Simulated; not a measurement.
The cell comes from COD entry 1010462, which wasn't checked; take it as a given geometry. It is an old determination, and later ones may differ. The listed cell was then made from it by scaling, straining or moving an atom.

An input for TlF: DFT, PBE, all-electron PAW with datasets made for the crystal, scalar-relativistic.

```yaml
crystal:
  lattice:
    - [0.0, 2.8013862296, 3.0996229802]
    - [2.6407972101, 0.0, 3.0996229802]
    - [2.6407972101, 2.8013862296, 0.0]
  atoms:
    - { symbol: Tl, position: [0.0, 0.0, 0.0] }
    - { symbol: F, position: [0.5, 0.5, 0.5] }
kpoints:
  mp_grid: { grid: [9, 9, 9] }
scf:
  occupations: { method: fermi_dirac, width: 0.03 }
hamiltonian:
  xc: pbe
  pseudopotentials: { kind: all_electron, datasets: crystal }
output:
  forces: true
  stress: true
  eigenvalues: true
  efg: { contact_densities: true }
```

The results part of the log:

```
SCF 1 converged in 10 iterations: F = -553495.572730 eV  dr2 = 7.33e-9
  Residual-converged pass: ⟨swp⟩=3.0  Hψ=3612  notcnv=0  max |occ|·‖R‖ = 5.3e-6 eV (tolerance 5.3e-6 eV)  dr2=7.32e-9  dr2_onsite=2.58e-9  max |Δocc| = 0.0e0
  greatest PAW one-centre occupation: 0.983 electrons in one spin orbital (limit 2), on the F atom at site 1 (counted from 0), in its partial waves of l = 0
SCF converged after 10 iterations
Free energy (F): -553495.572730 eV
Harris-Foulkes:  -553495.572730 eV  (|F-HF|=6.17e-9)
Internal energy: -553495.572730 eV  (E = F + TS)
E sigma→0 (E₀):  -553495.572730 eV
Past the cutoff: the bands carry plane waves up to 1.75 times it, of which those up to 1.5 times it add -0.000194 eV an atom, each by itself; the spheres take 0.000345 eV an atom off the energy for waves past 1.75 times it
By the cutoff:   a pressure is off by up to 0.007 GPa (1.2 times the spheres' own share and the shells' term, over an atom's volume, and 0.004 GPa: a bound that held against runs at twice the plane waves)
Past the cutoffs: a stress includes 0.0011 GPa for waves and charges beyond them, in addition to the slope of what the spheres take
In the spheres:  the bands' charges fall short by 5.6e-6 e at most (sound up to 1e-3)
Fermi energy:    9.301887 eV
--- Per-component energies (eV) ---
  The terms above E_closure are by the made datasets' own strengths, without shells solved beside the bands.
--- Forces (eV/Å), atoms counted from 1 ---
  atom   1  Tl     0.00000000     0.00000000     0.00000000
  atom   2  F      0.00000000     0.00000000     0.00000000
  max |Σ_I F_I| component: 3.25e-30 eV/Å
--- Stress (GPa, compression-positive) ---
        4.142882       0.000000       0.000000
        0.000000       1.132007       0.000000
        0.000000       0.000000      -0.980437
  P = ⅓ Tr σ = 1.4315 GPa (14.315 kbar)
--- PAW observables at the nuclei: V_zz in 10²¹ V/m², potentials from the cell's mean, atoms counted from 1 ---
  atom   1  Tl V_zz =   +14.134022   η = 0.9422   by run symmetry: allowed
            electrostatic potential = -17130.352478 V   contact ρ = 15274117.771632 e/Å³
  atom   2  F  V_zz =    -0.290824   η = 0.4867   by run symmetry: allowed
            electrostatic potential = -740.697031 V   contact ρ = 3130.272911 e/Å³
--- Band table (eV; the first three rows and the last of 125) ---
  k-point 0: bands = ["-12.7590", "-1.3733", "-1.3329", "-1.3298", "-1.3193", "-1.1587", "3.4037", "5.5218", "5.7247", "5.8942", "16.5535", "17.7397"]
  k-point 1: bands = ["-12.7515", "-1.3649", "-1.3375", "-1.3248", "-1.3139", "-1.1767", "3.3391", "5.6402", "5.8127", "5.9623", "15.7214", "16.9400"]
  k-point 2: bands = ["-12.7324", "-1.3717", "-1.3549", "-1.3101", "-1.2749", "-1.2179", "3.2347", "5.7886", "5.8777", "6.4488", "13.7933", "15.9061"]
  k-point 124: bands = ["-12.7152", "-1.4141", "-1.2872", "-1.2419", "-1.1943", "-1.1457", "4.6624", "4.9448", "5.5139", "6.1166", "11.4138", "14.8238"]
```

Timing: the run behind this (2 atoms in its input) needed 12 s of wall time on one thread (processor not recorded). The program was a development build.
